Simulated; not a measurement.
**CdTe: convergence with k mesh**

Input of the first run (k mesh 2 × 2 × 1); the others differ in this setting and in those tied to it:

input.yaml

```yaml
crystal:
  lattice:
    - [4.6332671542, 0.0, 0.0]
    - [-2.3166335771, 4.012527058, 0.0]
    - [0.0, 0.0, 7.60243218]
  atoms:
    - { symbol: Te, position: [0.6666666667, 0.3333333333, 0.87463544] }
    - { symbol: Te, position: [0.3333333333, 0.6666666667, 0.37463544] }
    - { symbol: Cd, position: [0.6666666667, 0.3333333333, 0.50036456] }
    - { symbol: Cd, position: [0.3333333333, 0.6666666667, 0.00036456] }
hamiltonian:
  xc: pbe
  pseudopotentials: { kind: paw }
kpoints:
  mp_grid: { grid: [2, 2, 1] }
scf:
  occupations: { method: gaussian, width: 0.05 }
output:
  forces: true
  stress: true
  eigenvalues: true
```

Potentials or basis: built-in PAW.

Launch:

```sh
$ dft run input.yaml --threads 2 --pin off --max-ram 5632MiB --backend cpu --events-out ev --progress --plain --runs-dir out
```

Measurements of this composition are mostly on another form, of space group No. 216.

Hardware: 2 threads of Arm Neoverse V1 (shared host).

```csv
k mesh,"energy less the tightest run, at zero smearing (meV/atom)",pressure (GPa),largest force (eV/Å),gap on the mesh (eV),SCF cycles,CPU time (s),peak memory (GiB)
2 × 2 × 1,277.37,2.14,0.165,0.622,8,1.3,0.34
3 × 3 × 2,60.35,1.33,0.059,0.673,7,3.8,0.36
4 × 4 × 2,15.42,1.04,0.019,0.687,7,4.4,0.37
5 × 5 × 3,5.09,1.00,0.004,0.691,7,6.3,0.37
6 × 6 × 3,2.18,0.98,0.001,0.693,7,8.4,0.38
8 × 8 × 4,0.28,0.97,0.001,0.694,7,17,0.43
9 × 9 × 5,0.10,0.97,0.001,0.694,7,23,0.46
11 × 11 × 6,0.00,0.97,0.001,0.694,7,38,0.55
```

Against the tightest run, the energy stays within 1 meV/atom from 8 × 8 × 4 on; the pressure stays within 0.1 GPa from 4 × 4 × 2 on; the largest force stays within 0.005 eV/Å from 5 × 5 × 3 on; the gap on the mesh stays within 0.01 eV from 4 × 4 × 2 on. Meshes of other sizes hit other points, so gaps and Fermi surfaces needn't settle smoothly. The tightest run that finished is the yardstick and may itself not be fully converged.

Caveat, for the tightest run too: odd divisions of the mesh miss points on the zone boundary, where band edges often lie, so the gap on the mesh can be too wide; spin-orbit coupling is left out, which moves the levels of the heavy elements.
